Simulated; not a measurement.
# SiRh: properties at the relaxed cell, part 2 of 2

This session takes SiRh and sets out to relax it again with other functionals.

DFT PBE, scalar-relativistic, plane waves, PAW. The steps go on from the part before. Steps at another level of theory say so in their titles or inputs.

## Step 3: Relaxing with PBE+D3(BJ)

input.yaml reads:

```yaml
crystal:
  lattice:
    - [4.71800397, 0.0, 0.0]
    - [0.0, 4.71800397, 0.0]
    - [0.0, 0.0, 4.71800397]
  atoms:
    - { symbol: Si, position: [0.1581130176, 0.3418869824, 0.6581130176] }
    - { symbol: Si, position: [0.3418869824, 0.6581130176, 0.1581130176] }
    - { symbol: Si, position: [0.6581130176, 0.1581130176, 0.3418869824] }
    - { symbol: Si, position: [0.8418869824, 0.8418869824, 0.8418869824] }
    - { symbol: Rh, position: [0.8477322097, 0.6522677903, 0.3477322097] }
    - { symbol: Rh, position: [0.6522677903, 0.3477322097, 0.8477322097] }
    - { symbol: Rh, position: [0.3477322097, 0.8477322097, 0.6522677903] }
    - { symbol: Rh, position: [0.1522677903, 0.1522677903, 0.1522677903] }
basis:
  ecutwfc: 420
kpoints:
  mp_grid: { grid: [8, 8, 8] }
hamiltonian:
  xc: pbe
  dispersion: d3bj
scf:
  occupations: { method: gaussian, width: 0.1 }
output:
  forces: true
  stress: true
  eigenvalues: true
relax:
  adjacent_minimum: "off"
  f_tol: 0.005
  max_steps: 50
  cell: { stress_tol: 0.05 }
```

Started as:

```bash
dft run input.yaml --threads 2 --pin off --max-ram 5120MiB --backend cpu --events-out ev --progress --plain --runs-dir out
```

Log:

```text
Warning: RAYON_NUM_THREADS=2 ignored (pool sized by the plan → 2); use --threads N
Engine: dft, aarch64-unknown-linux-gnu
Pseudopotentials: kind: paw
Pseudopotential: Si, paw, valence charge 4, recommended cutoff 420 eV (normal), Si.paw
Pseudopotential: Rh, paw, valence charge 17, recommended cutoff 420 eV (normal), Rh.paw
Functional definition: PBE
  parameter kappa = 0.804
  parameter beta = 0.06672455060314922
  exchange = pbe_x(kappa = kappa, mu = beta*pi^2/3)
  correlation = pbe_c(beta = beta)
Crystal: 8 atoms, lattice volume = 105.021 Å³
Basis set: ecut = 420 eV, 2103 PW (Γ), exchange–correlation on 64×64×64 points (8 copies of the dense FFT grid, shifted against one another)
Bands: 51, of which v1, the nominal top of the filled ones, is band 42 counted from 1 (41 counted from 0)
Symmetry: 12 space group operations
Space group: P213 (ITA 198), of the structure as read, at distance tolerance 4.7e-5 Å
k-points: 45 of 512 (time reversal used)
Non-local potential: Si, projectors of the file, l = 0: 2, l = 1: 2, l = 2: 2
Non-local potential: Rh, projectors of the file, l = 0: 3, l = 1: 2, l = 2: 2, l = 3: 1
PAW form: soft (Blöchl's): semilocal exchange-correlation on the pseudo side does not see the compensation charge
PAW one-centre angular grid: Si, 110 points (default); XC on 64 Gauss nodes
PAW one-centre angular grid: Rh, 590 points (default); XC on 64 Gauss nodes
Initial density: superposition of atomic densities (neutral atoms: chi_scale 0, normalization atom), corrected by the library's trained network
Initial wavefunctions: pseudopotential atomic-orbital guess
Functional: x = pbe(κ = 0.804, μ = 0.2195149727645171), c = pbe(β = 0.06672455060314922)
SCF iter   1: F=—  HF=-28165.675405 eV  |F-HF|=—  |Δ(HF+E_count)|=         —  Δρ=5.96e-3  dr2=8.15e-3  ethr=1.77e-3  ⟨swp⟩=7.0  Hψ=8913  notcnv=0  defer=4
preconditioner: auto → Kerker (q_TF=auto, 2.629 Å⁻¹)  [metal: Δε(μ)=0.015 eV  Ē_g=7.384 eV  σ=0.100 eV  W_gap=0.08  n_scr=26 (ndim 8)  ℏωp=26.1 eV  f_vac=0.000  D(μ)=0.95/eV (n_scr^D=0)]
SCF iter   2: F=—  HF=-28165.678246 eV  |F-HF|=—  |Δ(HF+E_count)|=   2.84e-3  Δρ=3.28e-3  dr2=2.67e-3  ethr=9.70e-6  ⟨swp⟩=2.0  Hψ=3033  notcnv=0  defer=6
SCF iter   3: F=—  HF=-28165.679263 eV  |F-HF|=—  |Δ(HF+E_count)|=   1.02e-3  Δρ=4.69e-4  dr2=1.94e-4  ethr=3.17e-6  ⟨swp⟩=2.1  Hψ=3340  notcnv=0  defer=6
SCF iter   4: F=—  HF=-28165.679246 eV  |F-HF|=—  |Δ(HF+E_count)|=   1.69e-5  Δρ=1.94e-4  dr2=3.18e-5  ethr=2.31e-7  ⟨swp⟩=2.0  Hψ=3079  notcnv=0  defer=6
SCF iter   5: F=—  HF=-28165.679075 eV  |F-HF|=—  |Δ(HF+E_count)|=   1.72e-4  Δρ=3.09e-5  dr2=7.54e-7  ethr=3.78e-8  ⟨swp⟩=2.1  Hψ=3228  notcnv=0  defer=6
SCF iter   6: F=-28165.679075 eV  HF=-28165.679075 eV  |F-HF|=1.43e-8  |Δ(HF+E_count)|=   1.11e-7  Δρ=6.13e-6  dr2=4.30e-8  ethr=1.19e-10  ⟨swp⟩=8.8  Hψ=9256  notcnv=0
SCF 1 converged in 6 iterations: F = -28165.679075 eV  dr2 = 4.30e-8
relax step   1: F+E_penalty+E_count = -28165.67907468 eV  Δ(F+E_penalty+E_count) = +0.000e0 eV  max|allowed force component| = 4.596e-3 eV/Å  Δτ_max = 0.0000 Å  P = -7.228 GPa  Ω = 105.021 Å³  (6 SCF iters, dr2 threshold 1.00e-7 eV, accepted)
Crystal: 8 atoms, lattice volume = 101.107 Å³
Basis set: ecut = 420 eV, 1935 PW (Γ), exchange–correlation on 64×64×64 points (8 copies of the dense FFT grid, shifted against one another)
Initial density: handed on by an earlier stage of this run
Initial wavefunctions: those handed on with the density
iter 1 solved again at ethr=5.29e-5 eV; its pass at ethr=3.10e-3 eV (dr2=4.44e-2 eV) is discarded
SCF iter   1: F=—  HF=-28165.762166 eV  |F-HF|=—  |Δ(HF+E_count)|=         —  Δρ=5.25e-3  dr2=4.08e-2  ethr=5.29e-5  ⟨swp⟩=1.1  Hψ=10654  notcnv=0
preconditioner: auto → Kerker (q_TF=auto, 2.645 Å⁻¹)  [metal: Δε(μ)=0.017 eV  Ē_g=7.683 eV  σ=0.100 eV  W_gap=0.09  n_scr=26 (ndim 8)  ℏωp=26.6 eV  f_vac=0.000  D(μ)=0.89/eV (n_scr^D=0)]
SCF iter   2: F=—  HF=-28165.755369 eV  |F-HF|=—  |Δ(HF+E_count)|=   6.80e-3  Δρ=2.46e-3  dr2=8.98e-3  ethr=4.86e-5  ⟨swp⟩=1.0  Hψ=2295  notcnv=0
SCF iter   3: F=—  HF=-28165.753808 eV  |F-HF|=—  |Δ(HF+E_count)|=   1.56e-3  Δρ=5.26e-4  dr2=1.87e-4  ethr=1.07e-5  ⟨swp⟩=2.0  Hψ=3019  notcnv=0
SCF iter   4: F=—  HF=-28165.753655 eV  |F-HF|=—  |Δ(HF+E_count)|=   1.53e-4  Δρ=1.15e-4  dr2=1.90e-5  ethr=2.23e-7  ⟨swp⟩=3.0  Hψ=3932  notcnv=0
iter 5 did not close the SCF: its close was put off for the readings that it lacked (scf_convergence_deferred on its scf_iter line)
SCF iter   5: F=-28165.753652 eV  HF=-28165.753652 eV  |F-HF|=3.69e-7  |Δ(HF+E_count)|=   2.84e-6  Δρ=2.44e-5  dr2=5.91e-7  ethr=2.26e-8  ⟨swp⟩=2.0  Hψ=3199  notcnv=0
SCF iter   6: F=-28165.753652 eV  HF=-28165.753652 eV  |F-HF|=4.51e-9  |Δ(HF+E_count)|=   1.35e-7  Δρ=3.70e-6  dr2=1.40e-8  ethr=7.03e-10  ⟨swp⟩=3.3  Hψ=8537  notcnv=0
SCF 2 converged in 6 iterations: F = -28165.753652 eV  dr2 = 1.40e-8
relax step   2: F+E_penalty+E_count = -28165.75365229 eV  Δ(F+E_penalty+E_count) = -7.458e-2 eV  max|allowed force component| = 2.480e-2 eV/Å  Δτ_max = 0.0042 Å  P = +1.622 GPa  Ω = 101.107 Å³  energy of the carried Pulay correction = +1.936e-3 eV  (6 SCF iters, dr2 threshold 8.00e-7 eV, accepted)
Crystal: 8 atoms, lattice volume = 101.791 Å³
iter 1 solved again at ethr=1.24e-6 eV; its pass at ethr=3.10e-3 eV (dr2=1.04e-3 eV) is discarded
SCF iter   1: F=—  HF=-28165.757130 eV  |F-HF|=—  |Δ(HF+E_count)|=         —  Δρ=9.19e-4  dr2=1.20e-3  ethr=1.24e-6  ⟨swp⟩=2.0  Hψ=9957  notcnv=0
preconditioner: auto → Kerker (q_TF=auto, 2.642 Å⁻¹)  [metal: Δε(μ)=0.017 eV  Ē_g=7.642 eV  σ=0.100 eV  W_gap=0.10  n_scr=26 (ndim 8)  ℏωp=26.5 eV  f_vac=0.000  D(μ)=0.91/eV (n_scr^D=0)]
SCF iter   2: F=—  HF=-28165.756932 eV  |F-HF|=—  |Δ(HF+E_count)|=   1.98e-4  Δρ=4.30e-4  dr2=2.53e-4  ethr=1.24e-6  ⟨swp⟩=1.0  Hψ=2335  notcnv=0
SCF iter   3: F=—  HF=-28165.756746 eV  |F-HF|=—  |Δ(HF+E_count)|=   1.86e-4  Δρ=9.23e-5  dr2=6.60e-6  ethr=3.01e-7  ⟨swp⟩=2.2  Hψ=3029  notcnv=0
iter 4 did not close the SCF: its close was put off for the readings that it lacked (scf_convergence_deferred on its scf_iter line)
SCF iter   4: F=-28165.756745 eV  HF=-28165.756745 eV  |F-HF|=1.03e-7  |Δ(HF+E_count)|=   9.97e-7  Δρ=1.35e-5  dr2=2.21e-7  ethr=7.86e-9  ⟨swp⟩=2.4  Hψ=3724  notcnv=0
iter 5 did not close the SCF: its close was put off for the readings that it lacked (scf_convergence_deferred on its scf_iter line)
SCF iter   5: F=-28165.756745 eV  HF=-28165.756745 eV  |F-HF|=3.09e-9  |Δ(HF+E_count)|=   3.03e-8  Δρ=3.14e-6  dr2=7.54e-9  ethr=2.64e-10  ⟨swp⟩=2.6  Hψ=4084  notcnv=0
SCF iter   6: F=-28165.756745 eV  HF=-28165.756745 eV  |F-HF|=3.60e-10  |Δ(HF+E_count)|=   1.81e-9  Δρ=8.67e-7  dr2=6.81e-10  ethr=8.98e-12  ⟨swp⟩=1.0  Hψ=6070  notcnv=0
SCF 3 converged in 6 iterations: F = -28165.756745 eV  dr2 = 6.81e-10
relax step   3: F+E_penalty+E_count = -28165.75674490 eV  Δ(F+E_penalty+E_count) = -3.093e-3 eV  max|allowed force component| = 1.475e-2 eV/Å  Δτ_max = 0.0015 Å  P = -0.090 GPa  Ω = 101.791 Å³  energy of the carried Pulay correction = +1.592e-3 eV  (6 SCF iters, dr2 threshold 8.00e-7 eV, accepted)
Crystal: 8 atoms, lattice volume = 101.731 Å³
iter 1 solved again at ethr=4.10e-7 eV; its pass at ethr=3.10e-3 eV (dr2=3.45e-4 eV) is discarded
SCF iter   1: F=—  HF=-28165.757286 eV  |F-HF|=—  |Δ(HF+E_count)|=         —  Δρ=7.73e-4  dr2=3.64e-4  ethr=4.10e-7  ⟨swp⟩=2.1  Hψ=8988  notcnv=0
preconditioner: auto → Kerker (q_TF=auto, 2.643 Å⁻¹)  [metal: Δε(μ)=0.018 eV  Ē_g=7.642 eV  σ=0.100 eV  W_gap=0.10  n_scr=26 (ndim 8)  ℏωp=26.5 eV  f_vac=0.000  D(μ)=0.91/eV (n_scr^D=0)]
SCF iter   2: F=—  HF=-28165.757245 eV  |F-HF|=—  |Δ(HF+E_count)|=   4.08e-5  Δρ=4.35e-4  dr2=1.22e-4  ethr=4.10e-7  ⟨swp⟩=1.0  Hψ=2295  notcnv=0
SCF iter   3: F=—  HF=-28165.757218 eV  |F-HF|=—  |Δ(HF+E_count)|=   2.70e-5  Δρ=5.65e-5  dr2=4.35e-6  ethr=1.45e-7  ⟨swp⟩=2.0  Hψ=3444  notcnv=0
SCF iter   4: F=—  HF=-28165.757056 eV  |F-HF|=—  |Δ(HF+E_count)|=   1.63e-4  Δρ=1.88e-5  dr2=1.99e-7  ethr=5.18e-9  ⟨swp⟩=2.0  Hψ=3452  notcnv=0
iter 5 did not close the SCF: its close was put off for the readings that it lacked (scf_convergence_deferred on its scf_iter line)
SCF iter   5: F=-28165.757056 eV  HF=-28165.757056 eV  |F-HF|=5.78e-9  |Δ(HF+E_count)|=   2.64e-8  Δρ=4.12e-6  dr2=1.35e-8  ethr=2.37e-10  ⟨swp⟩=2.0  Hψ=3370  notcnv=0
SCF iter   6: F=-28165.757056 eV  HF=-28165.757056 eV  |F-HF|=3.35e-10  |Δ(HF+E_count)|=   1.93e-9  Δρ=1.49e-6  dr2=1.10e-9  ethr=1.61e-11  ⟨swp⟩=2.1  Hψ=8226  notcnv=0
SCF 4 converged in 6 iterations: F = -28165.757056 eV  dr2 = 1.10e-9
relax step   4: F+E_penalty+E_count = -28165.75705565 eV  Δ(F+E_penalty+E_count) = -3.108e-4 eV  max|allowed force component| = 1.612e-3 eV/Å  Δτ_max = 0.0054 Å  P = +0.007 GPa  Ω = 101.731 Å³  energy of the carried Pulay correction = +1.622e-3 eV  (6 SCF iters, dr2 threshold 2.04e-8 eV, accepted)
Initial wavefunctions: pseudopotential atomic-orbital guess (no wavefunctions were taken with the density)
iter 1 solved again at ethr=2.96e-7 eV; its pass at ethr=3.10e-3 eV (dr2=2.48e-4 eV) is discarded
SCF iter   1: F=—  HF=-28165.755624 eV  |F-HF|=—  |Δ(HF+E_count)|=         —  Δρ=7.51e-5  dr2=9.73e-7  ethr=2.96e-7  ⟨swp⟩=3.0  Hψ=14033  notcnv=0
preconditioner: auto → Kerker (q_TF=auto, 2.643 Å⁻¹)  [metal: Δε(μ)=0.018 eV  Ē_g=7.644 eV  σ=0.100 eV  W_gap=0.10  n_scr=26 (ndim 8)  ℏωp=26.5 eV  f_vac=0.000  D(μ)=0.91/eV (n_scr^D=0)]
SCF iter   2: F=—  HF=-28165.755470 eV  |F-HF|=—  |Δ(HF+E_count)|=   1.54e-4  Δρ=3.79e-5  dr2=2.19e-7  ethr=1.16e-9  ⟨swp⟩=2.7  Hψ=4213  notcnv=0
SCF iter   3: F=—  HF=-28165.755470 eV  |F-HF|=—  |Δ(HF+E_count)|=   1.93e-7  Δρ=5.59e-6  dr2=5.23e-9  ethr=2.60e-10  ⟨swp⟩=3.0  Hψ=4190  notcnv=0
SCF iter   4: F=—  HF=-28165.755470 eV  |F-HF|=—  |Δ(HF+E_count)|=   7.78e-9  Δρ=5.31e-7  dr2=8.84e-11  ethr=6.22e-12  ⟨swp⟩=2.0  Hψ=4173  notcnv=0
iter 5 did not close the SCF: its close was put off for the readings that it lacked (scf_convergence_deferred on its scf_iter line)
SCF iter   5: F=-28165.755470 eV  HF=-28165.755470 eV  |F-HF|=0.00e0  |Δ(HF+E_count)|=  8.73e-11  Δρ=1.28e-7  dr2=1.38e-11  ethr=1.00e-12  ⟨swp⟩=1.0  Hψ=2295  notcnv=0
iter 6 did not close the SCF: its close was put off for the readings that it lacked (scf_convergence_deferred on its scf_iter line)
SCF iter   6: F=-28165.755470 eV  HF=-28165.755470 eV  |F-HF|=3.64e-12  |Δ(HF+E_count)|=    0.00e0  Δρ=2.34e-8  dr2=3.73e-13  ethr=1.00e-12  ⟨swp⟩=1.0  Hψ=2295  notcnv=0
iter 7 did not close the SCF: its close was put off for the readings that it lacked (scf_convergence_deferred on its scf_iter line)
SCF iter   7: F=-28165.755470 eV  HF=-28165.755470 eV  |F-HF|=3.64e-12  |Δ(HF+E_count)|=    0.00e0  Δρ=6.46e-9  dr2=4.73e-14  ethr=1.00e-12  ⟨swp⟩=1.0  Hψ=2295  notcnv=0
iter 8 did not close the SCF: its close was put off for the readings that it lacked (scf_convergence_deferred on its scf_iter line)
SCF iter   8: F=-28165.755470 eV  HF=-28165.755470 eV  |F-HF|=0.00e0  |Δ(HF+E_count)|=  7.28e-12  Δρ=2.63e-9  dr2=2.39e-15  ethr=1.00e-12  ⟨swp⟩=1.0  Hψ=2295  notcnv=0
SCF iter   9: F=-28165.755470 eV  HF=-28165.755470 eV  |F-HF|=7.28e-12  |Δ(HF+E_count)|=    0.00e0  Δρ=4.91e-10  dr2=9.32e-17  ethr=1.00e-12  ⟨swp⟩=1.0  Hψ=4796  notcnv=0
SCF 5 converged in 9 iterations: F = -28165.755470 eV  dr2 = 9.32e-17
relax step   5: F+E_penalty+E_count = -28165.75547018 eV  Δ(F+E_penalty+E_count) = +1.585e-3 eV  max|allowed force component| = 1.564e-3 eV/Å  Δτ_max = 0.0000 Å  P = +0.008 GPa  Ω = 101.731 Å³  stress off target by 8.35e-3 GPa  SCF on the basis re-selected at this cell (its energy is not comparable with the rows above)  (9 SCF iters)
basis re-selected at this cell: Δ(F+E_penalty+E_count) = +1.585e-3 eV, ΔP = +0.001 GPa vs the last step (what re-selecting the basis moved, of the pressure what is left beyond the Pulay correction that the steps carried, after the strain that the cell walked since its last selection, with what the two solves' SCF thresholds leave and, on support functions, any second-order correction that the steps lacked; it is no measure of the basis error at this ecutwfc). This SCF's stress stands 8.35e-3 GPa from its target on what of the cell is left free (relax.cell.stress_tol is 5.00e-2 GPa) and its largest allowed force component is 1.56e-3 eV/Å (relax.f_tol is 5.00e-3 eV/Å): within both
SCF converged after 9 iterations
Free energy (F): -28165.755470 eV
Harris-Foulkes:  -28165.755470 eV  (|F-HF|=7.28e-12)
Internal energy: -28165.750921 eV  (E = F + TS)
E sigma→0 (E₀):  -28165.753196 eV
Entropy (-TS):   -0.004549 eV (-0.569 meV/atom)
Fermi energy:    18.631368 eV
--- Per-component energies (eV) ---
  E_band       = -422.160892
  E_kinetic    = 2489.050957
  E_local      = -8351.364551  (includes V_loc(G=0)·N_el)
  E_nonlocal   = 1515.425595
  E_hartree    = 3171.590467
  E_xc         = -1121.847581
  E_vxc        = -1319.900542  (∫ρ·V_xc dr)
  E_paw        = -16401.039663  (= ΣΔE_a)
  E_vpaw       = -1098.556719  (= ΣTr[D̂ρ^β])
  E_aug_tail   = 0.003434  (compensation charges beyond the density's cutoff)
  E_ewald      = -9462.848004
  E_disp       = -4.721575  (pairwise vdW)
  E_smearing   = -0.004549  (= −TS)
  E_closure    = 0.000000  (closes the sum)
  Σ components = -28165.755470   (vs F -28165.755470, Δ=0.00e0)
--- Forces (eV/Å), atoms counted from 1 ---
  atom   1  Si    -0.00103103     0.00103103    -0.00103103
  atom   2  Si     0.00103103    -0.00103103    -0.00103103
  atom   3  Si    -0.00103103    -0.00103103     0.00103103
  atom   4  Si     0.00103103     0.00103103     0.00103103
  atom   5  Rh     0.00156362    -0.00156362     0.00156362
  atom   6  Rh    -0.00156362     0.00156362     0.00156362
  atom   7  Rh     0.00156362     0.00156362    -0.00156362
  atom   8  Rh    -0.00156362    -0.00156362    -0.00156362
  max |Σ_I F_I| component: 1.79e-16 eV/Å
--- Stress (GPa, compression-positive) ---
        0.008350      -0.000000       0.000000
       -0.000000       0.008350      -0.000000
        0.000000      -0.000000       0.008350
  P = ⅓ Tr σ = 0.0083 GPa (0.083 kbar)
--- Band table (eV; the first three rows and the last of 45) ---
  k-point 0: bands = ["-60.1951", "-60.1632", "-60.1632", "-60.1632", "-28.2284", "-28.2284", "-28.2284", "-28.1740", "-28.1740", "-28.1740", "-28.0992", "-28.0743", "-28.0743", "-28.0237", "-28.0237", "-28.0237", "5.6112", "9.7649", "9.7649", "9.7649", "12.7312", "12.7312", "12.7312", "13.3554", "13.3554", "13.3554", "14.0439", "14.4205", "14.4205", "14.6791", "14.6791", "14.6791", "15.7374", "15.7374", "15.7374", "17.1416", "17.1416", "17.1678", "17.1678", "17.1678", "18.6602", "18.6602", "18.6602", "20.9459", "20.9459", "20.9459", "22.0940", "22.0940", "23.0303", "23.0303", "23.0303"]
  k-point 1: bands = ["-60.1942", "-60.1668", "-60.1629", "-60.1607", "-28.2390", "-28.2303", "-28.2144", "-28.1918", "-28.1788", "-28.1512", "-28.1026", "-28.0730", "-28.0699", "-28.0266", "-28.0264", "-28.0230", "5.7237", "9.3085", "9.8072", "10.1214", "12.3795", "12.7572", "12.9385", "13.0428", "13.2142", "13.8849", "14.1468", "14.3172", "14.4440", "14.5039", "14.7621", "14.7793", "15.5929", "15.7184", "15.9121", "16.8831", "16.9125", "17.0970", "17.2055", "17.4741", "18.4346", "18.5671", "19.1207", "20.5843", "20.8378", "21.2138", "21.7582", "22.1356", "22.8880", "23.0135", "23.0855"]
  k-point 2: bands = ["-60.1915", "-60.1715", "-60.1620", "-60.1594", "-28.2446", "-28.2348", "-28.2109", "-28.1901", "-28.1892", "-28.1266", "-28.1126", "-28.0703", "-28.0595", "-28.0333", "-28.0309", "-28.0247", "6.0536", "8.7116", "9.9265", "10.3795", "12.0104", "12.7146", "12.9462", "13.0632", "13.1581", "14.0854", "14.2428", "14.3114", "14.3854", "14.6618", "14.8483", "14.8575", "15.4868", "15.6943", "16.0662", "16.4145", "16.7276", "16.9481", "17.3292", "17.4768", "18.2955", "18.3082", "19.7288", "20.3694", "20.6385", "21.1954", "21.4412", "22.2096", "22.9277", "23.0038", "23.3936"]
  k-point 44: bands = ["-60.1711", "-60.1711", "-60.1711", "-60.1711", "-28.2363", "-28.2363", "-28.2363", "-28.2363", "-28.1198", "-28.1198", "-28.1198", "-28.1198", "-28.0272", "-28.0272", "-28.0272", "-28.0272", "9.2046", "9.2046", "9.2046", "9.2046", "11.8761", "11.8761", "11.8761", "11.8761", "13.8832", "13.8832", "13.8832", "13.8832", "14.2712", "14.2712", "14.2712", "14.2712", "16.3291", "16.3291", "16.3291", "16.3291", "16.5866", "16.5866", "16.5866", "16.5866", "18.1333", "18.1333", "18.1333", "18.1333", "22.8482", "22.8482", "22.8482", "22.8482", "24.1684", "24.1684", "24.1684"]
--- Relaxed structure (4 steps of the walk, 4 accepted, 1 SCFs on fresh bases) ---
  F+E_penalty+E_count = -28165.75547018 eV   max|allowed force component| = 1.564e-3 eV/Å   (the final SCF, on the basis selected at the relaxed cell)
  cell:  # Å, volume = 101.7312 Å³
    - [4.668220150679818, -1.1555579666323412e-33, -1.79753461476142e-33]
    - [-1.0913603018194335e-33, 4.668220150679818, -3.851859888774472e-34]
    - [-1.6691392851356043e-33, -3.851859888774472e-34, 4.668220150679818]
  atoms:
    - { symbol: Si, position: [0.1575405587902511, 0.3424594412097488, 0.6575405587902511] }
    - { symbol: Si, position: [0.3424594412097488, 0.6575405587902511, 0.1575405587902511] }
    - { symbol: Si, position: [0.6575405587902511, 0.1575405587902511, 0.3424594412097488] }
    - { symbol: Si, position: [0.8424594412097488, 0.8424594412097488, 0.8424594412097488] }
    - { symbol: Rh, position: [0.8469042741741367, 0.6530957258258631, 0.34690427417413694] }
    - { symbol: Rh, position: [0.6530957258258631, 0.34690427417413694, 0.8469042741741367] }
    - { symbol: Rh, position: [0.34690427417413694, 0.8469042741741367, 0.6530957258258631] }
    - { symbol: Rh, position: [0.15309572582586303, 0.15309572582586303, 0.15309572582586303] }
```

Wall time 50 s (2 threads of Arm Neoverse V2, shared host); peak memory 0.46 GiB.

The steps of the relaxation:

```csv
step,E - E(step 1) (eV/cell),largest force component (eV/Å),pressure (GPa),volume (Å³)
1,0.0000,0.0046,-7.23,105.02
2,-0.0746,0.0248,1.62,101.11
3,-0.0777,0.0148,-0.09,101.79
4,-0.0780,0.0016,0.01,101.73
5,-0.0764,0.0016,0.01,101.73
```

Step 1 is the start. Step 5 repeats the geometry before it on a plane-wave basis chosen anew for that cell, so its energy need not be comparable with the rows above.

|  | before | after | change |
| --- | --- | --- | --- |
| a (Å) | 4.718 | 4.668 | -1.1 % |
| b (Å) | 4.718 | 4.668 | -1.1 % |
| c (Å) | 4.718 | 4.668 | -1.1 % |
| volume (Å³/atom) | 13.13 | 12.72 | -3.1 % |
| shortest distance (Å) | 2.497 | 2.477 | -0.8 % |
| space group (0.01 Å) | P2_13 | P2_13 | same |

The run keeps the 12 symmetry operations of the start, so it could not have lowered the symmetry.

## Step 4: The same system, input altered

Edit input.yaml of step 3 so:

```diff
@@ -23,6 +23,8 @@
   occupations: { method: gaussian, width: 0.1 }
+  mixing: { algorithm: broyden, beta: 1.0, ndim: 1, preconditioner: none }
+  max_iter: 75
 output:
   forces: true
+  eigenvalues: true
   stress: true
-  eigenvalues: true
 relax:
```

Started as:

```bash
dft run input.yaml --threads 2 --pin off --max-ram 5120MiB --backend cpu --events-out ev --progress --plain --runs-dir out
```

Log (excerpt; [...] marks lines left out):

```text
Warning: RAYON_NUM_THREADS=2 ignored (pool sized by the plan → 2); use --threads N
[...]
[... 4 set-up lines as earlier in the session ...]
[...]
Crystal: 8 atoms, lattice volume = 105.021 Å³
[...]
    - { symbol: Si, position: [0.6575323368270541, 0.15753233682705414, 0.3424676631729458] }
    - { symbol: Si, position: [0.8424676631729459, 0.8424676631729459, 0.8424676631729459] }
    - { symbol: Rh, position: [0.8469221109811882, 0.6530778890188118, 0.3469221109811881] }
    - { symbol: Rh, position: [0.6530778890188118, 0.3469221109811881, 0.8469221109811882] }
    - { symbol: Rh, position: [0.3469221109811881, 0.8469221109811882, 0.6530778890188118] }
    - { symbol: Rh, position: [0.1530778890188119, 0.1530778890188119, 0.1530778890188119] }
```

It took 84 s on 2 threads of Arm Neoverse V2, shared host; peak memory 0.44 GiB.

## Step 5: Checking the result

This run ends as converged. That alone doesn't make the input a sound one.

Look at the input: scf.mixing.algorithm is broyden; scf.mixing.beta is 1.0; scf.mixing.ndim is 1; scf.mixing.preconditioner is none. What could go wrong: mixing too aggressive. No harm here: the energy lies within 1 meV an atom of the sound run's. Several mixing settings were changed at once, so this run can't tell how much each is to blame.

The way back: delete scf.mixing.algorithm, scf.mixing.beta, scf.mixing.ndim and scf.mixing.preconditioner (the default then holds).

| run | ending | energy change | pressure (GPa) | gap (eV) | force (eV/Å) | cycles | time |
| --- | --- | --- | --- | --- | --- | --- | --- |
| step 3 | converged | 0 | 0.0 | 0.00 | 0.00 | - | 50 s |
| altered | converged | 0.0 meV/atom | 0.0 | 0.00 | 0.00 | - | 84 s |

The changed mixing doesn't alter the result here (within 0.5 meV/atom). Cost: 84 s against 50 s.

## Step 6: One structure, several functionals

Lengths are those of the vectors of the cell that was run.

| functional | a (Å) | b (Å) | c (Å) | volume (Å³/atom) | against the listed cell | gap on the mesh (eV) |
| --- | --- | --- | --- | --- | --- | --- |
| PBE | 4.718 | 4.718 | 4.718 | 13.13 | +2.1 % | 0.00 |
| PBEsol | 4.672 | 4.672 | 4.672 | 12.75 | -0.9 % | 0.00 |
| PBE+D3(BJ) | 4.668 | 4.668 | 4.668 | 12.72 | -1.1 % | 0.00 |

## Step 7: Outcome

This closing draws on all 2 parts.

| quantity | value |
| --- | --- |
| step 4, run with mixing.algorithm broyden, mixing.beta 1.0, mixing.ndim 1, preconditioner none (against step 3) | converged |

What this shows: The volumes rise in the order PBE+D3(BJ), PBEsol, PBE, over 3.2 %.
